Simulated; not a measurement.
MgRh: how the free axis answers a strain

MgRh, Pm-3m, a = 3.122 Å. The structure is a COD entry; whether it is the stable form wasn't checked. The program: PBE, PAW, 420 eV, Γ-centred 14×14×14 mesh on 2 atoms, Gaussian smearing 0.10 eV; no spin polarisation. Series: uniaxial strain along c, with a, b and atoms relaxed; x is the strain in per cent. y is the change of a in per cent of 3.122 Å.

| x (%) | y (%) |
| --- | --- |
| -4.5 | ? |
| -3.0 | 1.04 |
| -1.5 | 0.53 |
| 0.0 | 0.00 |
| 1.5 | -0.52 |
| 3.0 | -1.04 |
| 4.5 | -1.54 |

Problem. Fit y = c1 x + c2 x² to the other rows, say what c1 measures, and predict the missing y.

Solution. Least squares on the rows shown. y = −0.3464 x + 0.0006899 x². So −c1 = 0.346 is Poisson's ratio for this pair of axes. At x = -4.5 the fit asked for gives 1.57 %. The run gave 1.57 %, the same to the digits shown.

Time and hardware: 7 of the runs behind this (inputs of 2 atoms) needed 1.8 to 21 s of wall time each (median 20 s), on one thread (processor not recorded). The program was a development build.
